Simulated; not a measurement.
AlCu$_{3}$: zone-centre modes at 3 GPa

Theory: DFT PBE, scalar-relativistic, plane waves, PAW. Settings: 420 eV plane-wave cutoff, Γ-centred 12×12×12 mesh, Fermi-Dirac smearing of 0.15 eV. No spin polarisation. Phonons by linear response, acoustic sum rule imposed.

The cell, relaxed at 3 GPa:
```xyz
4
Lattice="0.0000 2.9068 2.9068 2.9068 0.0000 2.9068 2.9068 2.9068 0.0000" Properties=species:S:1:pos:R:3 pbc="T T T"
Al    0.0000    0.0000    0.0000
Cu    2.9068    2.9068    2.9068
Cu    1.4534    1.4534    1.4534
Cu    4.3602    4.3602    4.3602
```

In a metal, frequencies and elastic constants depend on the k mesh and the smearing, soft modes and shear constants most.

Optical modes at Γ; i marks an imaginary frequency:
```
frequency (meV) degeneracy
           19.9           3
           23.7           3
           36.1           3
```

All 9 optical modes at Γ are real: no displacement of atoms at fixed cell lowers the energy to second order. Strains and modes at other wave vectors aren't tested by this run.

Whether AlCu3 exists in this form wasn't checked.

Cost: 1 run of about 1.7 core-minutes, on Intel Xeon Processor @ 2.70GHz (shared hosts).